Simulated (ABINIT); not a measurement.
Set up this calculation in ABINIT 10.8.3 (patched build), as the native input.

```
Task                : band structure
Functional          : PBE
Potentials or basis : JTH PAW PBE v2.0
Cutoff              : 680 eV
k mesh              : 4 × 4 × 7
Occupations         : fermi-dirac, width 0.05 eV
Spin                : no spin polarisation
Fine-grid cutoff    : 1278.94 eV
```

CaCl2:

```
CELL_PARAMETERS angstrom
6.40524 0.00000 0.00000
0.00000 6.40524 0.00000
0.00000 0.00000 4.18433
ATOMIC_POSITIONS crystal
Ca 0.00000 0.00000 0.00000
Ca 0.50000 0.50000 0.50000
Cl 0.19680 0.80320 0.50000
Cl 0.30320 0.30320 0.00000
Cl 0.80320 0.19680 0.50000
Cl 0.69680 0.69680 0.00000
```

The cell comes from a database or a generator and needn't be the stable form of this composition.

The input as run:

run.abi

```
# Datasets: ground state, then fixed potential
ndtset 2

# Pseudopotentials
pp_dirpath "./"
pseudos "Ca.GGA_PBE-JTH.xml, Cl.GGA_PBE-JTH.xml"

# Structure
acell 3*1.0 Angstrom
rprim
     6.4052384500     0.0000000000     0.0000000000
     0.0000000000     6.4052384500     0.0000000000
     0.0000000000     0.0000000000     4.1843254500
ntypat 2
znucl 20 17
natom 6
typat 1 1 2 2 2 2
xcart
     0.0000000000     0.0000000000     0.0000000000
     3.2026192250     3.2026192250     2.0921627250
     1.2605261387     5.1447123113     2.0921627250
     1.9420930863     1.9420930863     0.0000000000
     5.1447123113     1.2605261387     2.0921627250
     4.4631453637     4.4631453637     0.0000000000 Angstrom

# Plane-wave basis
ecut 680.284656 eV
pawecutdg 47.0
pawxcdev 0

# Exchange and correlation
ixc 11

# Bands and occupations
occopt 3
tsmear 0.05 eV

# SCF cycle
nstep 100

# Output
iomode 3
prtwf 0
prteig 0
prtebands 0
enunit 1
prtden1 1
prtvha1 1
prtvclmb1 1
prtpot1 1

# Dataset 1
kptopt1 1
ngkpt1 4 4 7
nshiftk1 1
shiftk1 0.0 0.0 0.0
nband1 29
tolvrs1 1.0e-9

# Dataset 2: bands along G-X-M-G-Z-R-A-Z
iscf2 -2
getden2 1
nband2 35
nbdbuf2 4
tolwfr2 1.0e-11
kptopt2 -7
ndivsm2 5
prteig2 1
prtvol2 -3
kptbounds2
     0.0000000000     0.0000000000     0.0000000000
     0.0000000000     0.5000000000     0.0000000000
     0.5000000000     0.5000000000     0.0000000000
     0.0000000000     0.0000000000     0.0000000000
     0.0000000000     0.0000000000     0.5000000000
     0.0000000000     0.5000000000     0.5000000000
     0.5000000000     0.5000000000     0.5000000000
     0.0000000000     0.0000000000     0.5000000000
```

Potentials or basis: JTH PAW PBE v2.0.

Command:

```bash
$ abinit run.abi > log 2>&1
```

It gave:

- Pressure: 0.6 GPa
- Largest force: 0.005 eV/Å
- Band gap on the k mesh: 5.34 eV, direct
- Band gap along the path: 5.34 eV, direct
- Valence electrons inside the program's atomic spheres: Ca 7.40; Cl 4.38

Wall time 8.5 min on 1 thread of Intel(R) Xeon(R) Platinum 8375C CPU @ 2.90GHz (Ice Lake), with other jobs on the host, peak memory 0.32 GiB.
